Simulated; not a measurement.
TaRu:

```
CELL_PARAMETERS angstrom
1.65412 -2.34161 0.00000
1.65412 2.34161 0.00000
0.00000 0.00000 4.16242
ATOMIC_POSITIONS crystal
Ta 0.50000 0.50000 0.50000
Ru 0.00000 0.00000 0.00000
```

The cell comes from a database or a generator and needn't be the stable form of this composition.

Base run:

- Program: an electronic-structure code
- Functional: LDA
- Potentials or basis: all-electron LAPW, scalar-relativistic
- Cutoff: 296 eV (chosen from the basis error)
- Basis error allowed: 0.001 eV/atom
- k mesh: 10 × 10 × 7
- Occupations: fermi-dirac, width 0.05 eV
- Spin: no spin polarisation

Its results: pressure -13.9 GPa.

The run is repeated on the same cell with these changes: functional from LDA to PBE. What comes out?

Pressure -0.6 GPa.

PBE binds less tightly than LDA, so the same cell stands under more pressure.

Wall times with 2 atoms in the input: LDA band structure, 84 s; PBE band structure, 1.7 min. They ran on one thread of Intel Xeon Platinum 8259CL (Skylake/Cascade Lake). This isn't a like-for-like benchmark. The hosts were shared, and the program was a development build.
